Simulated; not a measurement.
Relaxed structure of HCN on the (001) surface of Ta2C, one molecule per 33.2 Å² (the molecule's atoms stand last):

```xyz
27
Lattice="6.1952 0.0000 0.0000 -3.0976 5.3652 0.0000 0.0000 0.0000 25.4253" Properties=species:S:1:pos:R:3 pbc="T T T"
Ta    1.5488    0.8942    8.0000
Ta    0.0000    3.5768    8.0000
Ta    4.6464    0.8942    8.0000
Ta    3.0976    3.5768    8.0000
C     0.0000    0.0000    9.2509
C    -1.5488    2.6826    9.2509
C     3.0976    0.0000    9.2509
C     1.5488    2.6826    9.2509
Ta    0.0000    1.7884   10.5018
Ta   -1.5488    4.4710   10.5018
Ta    3.0976    1.7884   10.5018
Ta    1.5488    4.4710   10.5018
Ta    1.5552    0.8775   12.9513
Ta    0.0028    3.5754   12.9409
Ta    4.6460    0.8947   12.9722
Ta    3.1156    3.5801   12.9513
C     0.0362   -0.0206   14.1819
C    -1.5719    2.6798   14.2144
C     3.0887    0.0219   14.2143
C     1.5369    2.6897   14.1145
Ta   -0.0080    1.7682   15.4139
Ta   -1.4549    4.4172   15.4453
Ta    2.9599    1.8683   15.4899
Ta    1.5626    4.4886   15.4138
C     0.2450    3.4358   16.9205
N     1.4607    2.7340   16.7589
H    -0.0869    3.6277   17.9494
```

Theory: DFT PBE+D3(BJ), scalar-relativistic, plane waves, PAW. Settings: cutoff 420 eV, Γ-centred mesh 4×4×1 on the computed 27-atom cell, Gaussian smearing of 0.10 eV; no spin polarisation. A dipole correction removes the field between periodic images along c.

The slab and the molecular layer are also computed alone at these places. These parts run without spin polarisation, which overstates interaction and deformation alike where bonds are broken.

Question: How does the adsorption energy per molecule split into interaction and deformation?

Answer: E_ads = -4.260 eV: interaction of the rigid parts -7.400 eV, deformation of the slab +0.343 eV, deformation of the molecule with its lateral interactions +2.797 eV.

Question: How much charge moves across the plane at z = 16.12 Å, midway between slab and molecule?

Answer: About 0.17 electrons a cell move up to the molecule; half the integral of |Δρ| is 1.07 e.

Wall times, where recorded: PBE+D3(BJ) single point (3 runs, 3 to 27 atoms), 2.2 to 21 s each; PBE+D3(BJ) cell relaxation (3 atoms), 17 s; PBE+D3(BJ) relaxation (4 runs, 3 to 27 atoms), 8.6 s to 10 min each. They ran on 4 threads of Arm Neoverse V2 or Intel Xeon 6975P-C (Granite Rapids). Launch command of the longest: `dft run input.yaml --threads 4 --pin off --max-ram 10240MiB --backend cpu --events-out ev --progress --plain --runs-dir out`. Each time covers all that its run computed. The hosts were shared, so the times are rough. The program was a development build.
